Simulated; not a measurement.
# WS2 (Tungstenite): a point defect seen from the nuclei (N on an S site)

Wanted: the field gradients around N on an S site in WS2 (Tungstenite), cell charge -1, before and after the neighbours move. The cell is a supercell built from a structure deposited in the COD (the entry's cell lengths or inner coordinates differ somewhat from later room-temperature determinations). Planned: a single point, then a relaxation, then a check of hubbard.

The COD entry's cell or inner coordinates are ideal or old and differ from later refinements, so a difference from it is no clean test against experiment.

Method: DFT, PBE, plane-wave PAW, default files, scalar-relativistic, as far as a step names no other.

### 1 The starting structure

The structure is trigonal, space group P3m1 (No. 156). The conventional cell has a = 9.540 Å, b = 9.540 Å, c = 12.500 Å, α = 90.00°, β = 90.00°, γ = 120.00°. W (site symmetry 3m) has 6 S at 2.41 Å as nearest neighbours. W (site symmetry 1) is surrounded by 6 S at 2.41 Å. W (site symmetry m) is surrounded by 5 S at 2.41 Å and 1 N at 2.41 Å. W (site symmetry m) is surrounded by 6 S at 2.41 Å. N (site symmetry 3m) is surrounded by 3 W at 2.41 Å. Only part of the 21 independent sites is listed.

Structure file:

```xyz
54
Lattice="9.5400 0.0000 0.0000 -4.7700 8.2619 0.0000 0.0000 0.0000 12.5000" Properties=species:S:1:pos:R:3 pbc="T T T"
W     0.0000    1.8360    3.1250
W    -1.5900    4.5899    3.1250
W    -3.1800    7.3439    3.1250
W     3.1800    1.8360    3.1250
W     1.5900    4.5899    3.1250
W     0.0000    7.3439    3.1250
W     6.3600    1.8360    3.1250
W     4.7700    4.5899    3.1250
W     3.1800    7.3439    3.1250
W     1.5900    0.9180    9.3750
W     0.0000    3.6719    9.3750
W    -1.5900    6.4259    9.3750
W     4.7700    0.9180    9.3750
W     3.1800    3.6719    9.3750
W     1.5900    6.4259    9.3750
W     7.9500    0.9180    9.3750
W     6.3600    3.6719    9.3750
W     4.7700    6.4259    9.3750
N     0.0000    1.8360    7.8125
S    -1.5900    4.5899    7.8125
S    -3.1800    7.3439    7.8125
S     3.1800    1.8360    7.8125
S     1.5900    4.5899    7.8125
S     0.0000    7.3439    7.8125
S     6.3600    1.8360    7.8125
S     4.7700    4.5899    7.8125
S     3.1800    7.3439    7.8125
S     1.5900    0.9180    1.5625
S     0.0000    3.6719    1.5625
S    -1.5900    6.4259    1.5625
S     4.7700    0.9180    1.5625
S     3.1800    3.6719    1.5625
S     1.5900    6.4259    1.5625
S     7.9500    0.9180    1.5625
S     6.3600    3.6719    1.5625
S     4.7700    6.4259    1.5625
S     0.0000    1.8360   10.9375
S    -1.5900    4.5899   10.9375
S    -3.1800    7.3439   10.9375
S     3.1800    1.8360   10.9375
S     1.5900    4.5899   10.9375
S     0.0000    7.3439   10.9375
S     6.3600    1.8360   10.9375
S     4.7700    4.5899   10.9375
S     3.1800    7.3439   10.9375
S     1.5900    0.9180    4.6875
S     0.0000    3.6719    4.6875
S    -1.5900    6.4259    4.6875
S     4.7700    0.9180    4.6875
S     3.1800    3.6719    4.6875
S     1.5900    6.4259    4.6875
S     7.9500    0.9180    4.6875
S     6.3600    3.6719    4.6875
S     4.7700    6.4259    4.6875
```

Atom 19 of the input is the impurity.

### 2 Single point at the given positions

File input.yaml:

```yaml
crystal:
  lattice:
    - [9.54, 0.0, 0.0]
    - [-4.77, 8.261882352, 0.0]
    - [0.0, 0.0, 12.5]
  atoms:
    - { symbol: W, position: [0.1111111111, 0.2222222222, 0.25] }
    - { symbol: W, position: [0.1111111111, 0.5555555556, 0.25] }
    - { symbol: W, position: [0.1111111111, 0.8888888889, 0.25] }
    - { symbol: W, position: [0.4444444444, 0.2222222222, 0.25] }
    - { symbol: W, position: [0.4444444444, 0.5555555556, 0.25] }
    - { symbol: W, position: [0.4444444444, 0.8888888889, 0.25] }
    - { symbol: W, position: [0.7777777778, 0.2222222222, 0.25] }
    - { symbol: W, position: [0.7777777778, 0.5555555556, 0.25] }
    - { symbol: W, position: [0.7777777778, 0.8888888889, 0.25] }
    - { symbol: W, position: [0.2222222222, 0.1111111111, 0.75] }
    - { symbol: W, position: [0.2222222222, 0.4444444444, 0.75] }
    - { symbol: W, position: [0.2222222222, 0.7777777778, 0.75] }
    - { symbol: W, position: [0.5555555556, 0.1111111111, 0.75] }
    - { symbol: W, position: [0.5555555556, 0.4444444444, 0.75] }
    - { symbol: W, position: [0.5555555556, 0.7777777778, 0.75] }
    - { symbol: W, position: [0.8888888889, 0.1111111111, 0.75] }
    - { symbol: W, position: [0.8888888889, 0.4444444444, 0.75] }
    - { symbol: W, position: [0.8888888889, 0.7777777778, 0.75] }
    - { symbol: "N", position: [0.1111111111, 0.2222222222, 0.625] }
    - { symbol: S, position: [0.1111111111, 0.5555555556, 0.625] }
    - { symbol: S, position: [0.1111111111, 0.8888888889, 0.625] }
    - { symbol: S, position: [0.4444444444, 0.2222222222, 0.625] }
    - { symbol: S, position: [0.4444444444, 0.5555555556, 0.625] }
    - { symbol: S, position: [0.4444444444, 0.8888888889, 0.625] }
    - { symbol: S, position: [0.7777777778, 0.2222222222, 0.625] }
    - { symbol: S, position: [0.7777777778, 0.5555555556, 0.625] }
    - { symbol: S, position: [0.7777777778, 0.8888888889, 0.625] }
    - { symbol: S, position: [0.2222222222, 0.1111111111, 0.125] }
    - { symbol: S, position: [0.2222222222, 0.4444444444, 0.125] }
    - { symbol: S, position: [0.2222222222, 0.7777777778, 0.125] }
    - { symbol: S, position: [0.5555555556, 0.1111111111, 0.125] }
    - { symbol: S, position: [0.5555555556, 0.4444444444, 0.125] }
    - { symbol: S, position: [0.5555555556, 0.7777777778, 0.125] }
    - { symbol: S, position: [0.8888888889, 0.1111111111, 0.125] }
    - { symbol: S, position: [0.8888888889, 0.4444444444, 0.125] }
    - { symbol: S, position: [0.8888888889, 0.7777777778, 0.125] }
    - { symbol: S, position: [0.1111111111, 0.2222222222, 0.875] }
    - { symbol: S, position: [0.1111111111, 0.5555555556, 0.875] }
    - { symbol: S, position: [0.1111111111, 0.8888888889, 0.875] }
    - { symbol: S, position: [0.4444444444, 0.2222222222, 0.875] }
    - { symbol: S, position: [0.4444444444, 0.5555555556, 0.875] }
    - { symbol: S, position: [0.4444444444, 0.8888888889, 0.875] }
    - { symbol: S, position: [0.7777777778, 0.2222222222, 0.875] }
    - { symbol: S, position: [0.7777777778, 0.5555555556, 0.875] }
    - { symbol: S, position: [0.7777777778, 0.8888888889, 0.875] }
    - { symbol: S, position: [0.2222222222, 0.1111111111, 0.375] }
    - { symbol: S, position: [0.2222222222, 0.4444444444, 0.375] }
    - { symbol: S, position: [0.2222222222, 0.7777777778, 0.375] }
    - { symbol: S, position: [0.5555555556, 0.1111111111, 0.375] }
    - { symbol: S, position: [0.5555555556, 0.4444444444, 0.375] }
    - { symbol: S, position: [0.5555555556, 0.7777777778, 0.375] }
    - { symbol: S, position: [0.8888888889, 0.1111111111, 0.375] }
    - { symbol: S, position: [0.8888888889, 0.4444444444, 0.375] }
    - { symbol: S, position: [0.8888888889, 0.7777777778, 0.375] }
total_charge: -1
kpoints:
  mp_grid: { grid: [3, 3, 2] }
scf:
  occupations: { method: fermi_dirac, width: 0.01 }
hamiltonian:
  xc: pbe
  pseudopotentials: { kind: paw }
output:
  forces: true
  stress: true
  populations: true
  efg:
    quadrupole_moments_barn: { "N": 0.02044, S: -0.0694 }
    contact_densities: true
```

Command:

```
> dft run input.yaml --threads 4 --pin off --max-ram 8192MiB --backend cpu --events-out ev --progress --plain --runs-dir out
```

Output:

```text
Warning: RAYON_NUM_THREADS=4 ignored (pool sized by the plan → 4); use --threads N
W: output.efg is read without spin–orbit coupling, which moves field gradients at and beside such atoms by some per cent and up to a factor of two; PAW files take it under magnetization.noncollinear and magnetization.spin_orbit
Engine: dft, aarch64-unknown-linux-gnu
Pseudopotentials: kind: paw
Pseudopotential: W, paw, valence charge 14, recommended cutoff 420 eV (normal), W.paw
Pseudopotential: N, paw, valence charge 5, recommended cutoff 420 eV (normal), N.paw
Pseudopotential: S, paw, valence charge 6, recommended cutoff 420 eV (normal), S.paw
Functional definition: PBE
  parameter kappa = 0.804
  parameter beta = 0.06672455060314922
  exchange = pbe_x(kappa = kappa, mu = beta*pi^2/3)
  correlation = pbe_c(beta = beta)
Crystal: 54 atoms, lattice volume = 985.229 Å³
Basis set: ecut = 420 eV, 19181 PW (Γ), exchange–correlation on 128×128×180 points (8 copies of the dense FFT grid, shifted against one another)
Bands: 288, of which v1, the nominal top of the filled ones, is band 234 counted from 1 (233 counted from 0)
Symmetry: 6 space group operations
Space group: P3m1 (ITA 156), of the structure as read, at distance tolerance 1.0e-4 Å
k-points: 6 of 18 (time reversal used)
Non-local potential: W, projectors of the file, l = 0: 3, l = 1: 2, l = 2: 2, l = 3: 1
Non-local potential: N, projectors of the file, l = 0: 2, l = 1: 2, l = 2: 1
Non-local potential: S, projectors of the file, l = 0: 2, l = 1: 2, l = 2: 2
PAW form: soft (Blöchl's): semilocal exchange-correlation on the pseudo side does not see the compensation charge
PAW one-centre angular grid: W, 590 points (default); XC on 64 Gauss nodes
PAW one-centre angular grid: N, 110 points (default); XC on 64 Gauss nodes
PAW one-centre angular grid: S, 110 points (default); XC on 64 Gauss nodes
Initial density: superposition of atomic densities (neutral atoms scaled as one to the charged cell's electrons: chi_scale 0, normalization atom), corrected by the library's trained network
Initial wavefunctions: pseudopotential atomic-orbital guess
Functional: x = pbe(κ = 0.804, μ = 0.2195149727645171), c = pbe(β = 0.06672455060314922)
SCF iter   1: F=—  HF=-218912.744132 eV  |F-HF|=—  |Δ(HF+E_count)|=         —  Δρ=6.74e-3  dr2=1.09e0  ethr=1.77e-3  ⟨swp⟩=6.2  Hψ=7008  notcnv=0  defer=38
preconditioner: auto → Resta (q_TF=auto, 2.410 Å⁻¹)  ε∞=7.5  [insulator: Δε(μ)=1.120 eV  Ē_g=8.367 eV  σ=0.010 eV  W_gap=1.00  n_scr=236 (ndim 8)  ℏωp=21.3 eV  f_vac=0.026  D(μ)=0.00/eV (n_scr^D=0)  ε∞_Penn≈7.5]
SCF iter   2: F=—  HF=-218912.654297 eV  |F-HF|=—  |Δ(HF+E_count)|=   8.98e-2  Δρ=3.73e-3  dr2=2.10e-1  ethr=2.33e-4  ⟨swp⟩=2.3  Hψ=2634  notcnv=0  defer=284
SCF iter   3: F=—  HF=-218912.655245 eV  |F-HF|=—  |Δ(HF+E_count)|=   9.48e-4  Δρ=2.19e-3  dr2=1.14e-1  ethr=4.49e-5  ⟨swp⟩=2.0  Hψ=2246  notcnv=0  defer=284
[... 6 lines left out ...]
SCF iter  10: F=—  HF=-218912.639685 eV  |F-HF|=—  |Δ(HF+E_count)|=   1.49e-7  Δρ=5.33e-6  dr2=3.63e-7  ethr=1.60e-9  ⟨swp⟩=2.0  Hψ=2187  notcnv=0  defer=289
SCF iter  11: F=—  HF=-218912.639685 eV  |F-HF|=—  |Δ(HF+E_count)|=   3.70e-7  Δρ=3.06e-6  dr2=2.09e-7  ethr=2.14e-11  ⟨swp⟩=12.2  Hψ=8967  notcnv=0
SCF iter  12: F=-218912.639685 eV  HF=-218912.639685 eV  |F-HF|=1.42e-8  |Δ(HF+E_count)|=   2.64e-8  Δρ=1.40e-6  dr2=3.32e-8  ethr=2.14e-11  ⟨swp⟩=3.0  Hψ=5734  notcnv=0
SCF 1 converged in 12 iterations: F = -218912.639685 eV  dr2 = 3.32e-8
SCF converged after 12 iterations
Free energy (F): -218912.639685 eV
Harris-Foulkes:  -218912.639685 eV  (|F-HF|=1.42e-8)
Internal energy: -218912.639685 eV  (E = F + TS)
E sigma→0 (E₀):  -218912.639685 eV
Fermi energy:    11.625804 eV
--- Per-component energies (eV) ---
[... 15 lines left out ...]
--- Forces (eV/Å), atoms counted from 1 ---
  atom   1  W      0.00000000    -0.00000000     0.01902481
  atom   2  W      0.01921069    -0.00153445    -0.00437037
  atom   3  W      0.00827647     0.01740417    -0.00437037
[... 67 lines left out ...]
  atom  29  S  V_zz =    -4.823425   η = 0.0071   by run symmetry: allowed   C_q = +8.0941 MHz
            electrostatic potential = -1637.754919 V   contact ρ = 19770.701646 e/Å³
  atom  30  S  V_zz =    -4.777339   η = 0.0002   by run symmetry: allowed   C_q = +8.0168 MHz
            electrostatic potential = -1637.751676 V   contact ρ = 19770.696695 e/Å³
  atom  31  S  V_zz =    -4.777339   η = 0.0002   by run symmetry: allowed   C_q = +8.0168 MHz
            electrostatic potential = -1637.751676 V   contact ρ = 19770.696695 e/Å³
  atom  32  S  V_zz =    -4.775956   η = 0.0112   by run symmetry: allowed   C_q = +8.0145 MHz
            electrostatic potential = -1637.753213 V   contact ρ = 19770.697433 e/Å³
  atom  33  S  V_zz =    -4.777339   η = 0.0002   by run symmetry: allowed   C_q = +8.0168 MHz
            electrostatic potential = -1637.751676 V   contact ρ = 19770.696695 e/Å³
  atom  34  S  V_zz =    -4.823425   η = 0.0071   by run symmetry: allowed   C_q = +8.0941 MHz
            electrostatic potential = -1637.754919 V   contact ρ = 19770.701646 e/Å³
  atom  35  S  V_zz =    -4.775956   η = 0.0112   by run symmetry: allowed   C_q = +8.0145 MHz
            electrostatic potential = -1637.753213 V   contact ρ = 19770.697433 e/Å³
  atom  36  S  V_zz =    -4.775956   η = 0.0112   by run symmetry: allowed   C_q = +8.0145 MHz
            electrostatic potential = -1637.753213 V   contact ρ = 19770.697433 e/Å³
  atom  37  S  V_zz =    -4.945431   η = 0.0000   by run symmetry: allowed   C_q = +8.2989 MHz
            electrostatic potential = -1638.253794 V   contact ρ = 19769.974781 e/Å³
  atom  38  S  V_zz =    -4.443362   η = 0.1637   by run symmetry: allowed   C_q = +7.4563 MHz
            electrostatic potential = -1638.209287 V   contact ρ = 19770.060179 e/Å³
  atom  39  S  V_zz =    -4.443362   η = 0.1637   by run symmetry: allowed   C_q = +7.4563 MHz
            electrostatic potential = -1638.209287 V   contact ρ = 19770.060179 e/Å³
  atom  40  S  V_zz =    -4.443362   η = 0.1637   by run symmetry: allowed   C_q = +7.4563 MHz
            electrostatic potential = -1638.209287 V   contact ρ = 19770.060179 e/Å³
  atom  41  S  V_zz =    -4.443362   η = 0.1637   by run symmetry: allowed   C_q = +7.4563 MHz
            electrostatic potential = -1638.209287 V   contact ρ = 19770.060179 e/Å³
  atom  42  S  V_zz =    -4.314089   η = 0.0000   by run symmetry: allowed   C_q = +7.2394 MHz
            electrostatic potential = -1638.186373 V   contact ρ = 19770.080272 e/Å³
  atom  43  S  V_zz =    -4.443362   η = 0.1637   by run symmetry: allowed   C_q = +7.4563 MHz
            electrostatic potential = -1638.209287 V   contact ρ = 19770.060179 e/Å³
  atom  44  S  V_zz =    -4.542721   η = 0.0000   by run symmetry: allowed   C_q = +7.6231 MHz
            electrostatic potential = -1638.180094 V   contact ρ = 19770.100476 e/Å³
  atom  45  S  V_zz =    -4.443362   η = 0.1637   by run symmetry: allowed   C_q = +7.4563 MHz
            electrostatic potential = -1638.209287 V   contact ρ = 19770.060179 e/Å³
  atom  46  S  V_zz =    -4.964129   η = 0.0136   by run symmetry: allowed   C_q = +8.3302 MHz
            electrostatic potential = -1637.782857 V   contact ρ = 19771.044106 e/Å³
  atom  47  S  V_zz =    -4.964129   η = 0.0136   by run symmetry: allowed   C_q = +8.3302 MHz
            electrostatic potential = -1637.782857 V   contact ρ = 19771.044105 e/Å³
  atom  48  S  V_zz =    -4.789808   η = 0.0060   by run symmetry: allowed   C_q = +8.0377 MHz
            electrostatic potential = -1637.754318 V   contact ρ = 19770.733406 e/Å³
  atom  49  S  V_zz =    -4.789808   η = 0.0060   by run symmetry: allowed   C_q = +8.0377 MHz
            electrostatic potential = -1637.754318 V   contact ρ = 19770.733406 e/Å³
  atom  50  S  V_zz =    -4.798518   η = 0.0022   by run symmetry: allowed   C_q = +8.0523 MHz
            electrostatic potential = -1637.755955 V   contact ρ = 19770.753475 e/Å³
  atom  51  S  V_zz =    -4.789808   η = 0.0060   by run symmetry: allowed   C_q = +8.0377 MHz
            electrostatic potential = -1637.754318 V   contact ρ = 19770.733406 e/Å³
  atom  52  S  V_zz =    -4.964129   η = 0.0136   by run symmetry: allowed   C_q = +8.3302 MHz
            electrostatic potential = -1637.782857 V   contact ρ = 19771.044106 e/Å³
  atom  53  S  V_zz =    -4.798518   η = 0.0022   by run symmetry: allowed   C_q = +8.0523 MHz
            electrostatic potential = -1637.755955 V   contact ρ = 19770.753475 e/Å³
  atom  54  S  V_zz =    -4.798518   η = 0.0022   by run symmetry: allowed   C_q = +8.0523 MHz
            electrostatic potential = -1637.755955 V   contact ρ = 19770.753475 e/Å³
--- Band table (eV; the first three rows and the last of 6) ---
[... 4 lines left out ...]
--- Löwdin populations: 54 sites ---
  site symbol       q [e]
[... 54 lines left out ...]
  spilling = 0.009088 (of n_electrons = 468.000000)
```

Wall time 2 min (4 threads of Arm Neoverse V1, shared host); peak memory 5.4 GiB.

State: gap on the mesh 0.83 eV, largest force 4.768 eV/Å, pressure 0.7 GPa.

Site by site (atoms counted from 1): 12 of 21, those nearest the defect, the farthest of each element and the two largest gradients.

```
site              atoms  distance from the defect (Å)  V_zz (10²¹ V/m²)     η     C_Q (MHz)
   N                 19                          0.00             -0.61  0.00  -0.304 (¹⁴N)
 W10         10, 11, 16                          2.41            -16.58  0.27             –
 S37                 37                          3.12             -4.95  0.00    8.30 (³³S)
 S20  20, 21, 22, 23, …                          3.18             -4.37  0.27    7.33 (³³S)
 S46         46, 47, 52                          3.62             -4.96  0.01    8.33 (³³S)
 W14         14, 17, 18                          3.99            -16.90  0.19             –
 S38  38, 39, 40, 41, …                          4.46             -4.44  0.16    7.46 (³³S)
  W1                  1                          4.69            -18.21  0.00             –
 S50         50, 53, 54                          4.82             -4.80  0.00    8.05 (³³S)
  W2      2, 3, 4, 5, …                          5.66            -18.07  0.01             –
  W6                  6                          7.23            -17.98  0.00             –
 S30         30, 31, 33                          7.92             -4.78  0.00    8.02 (³³S)
```

C_Q = eQV_zz/h, which is 24.18 MHz for Q = 1 b and V_zz = 10²¹ V/m²; η = (V_xx − V_yy)/V_zz. Q values from Pyykkö, Mol. Phys. 116, 1328 (2018). A dash under C_Q marks elements without a common quadrupolar isotope.

Direction of the V_zz axis (Cartesian unit vector):

```
site  atom      x      y     z
  W1     1   0.00   0.00  1.00
  W2     2   0.01  -0.01  1.00
  W6     6   0.00   0.00  1.00
  W8     8   0.00   0.00  1.00
 W10    10  -0.08   0.04  1.00
 W12    12   0.02   0.01  1.00
 W14    14   0.01   0.01  1.00
   N    19   0.00   0.00  1.00
 S20    20   0.06  -0.07  1.00
 S24    24   0.00   0.00  1.00
```

(Part 1 of 3 ends here.)
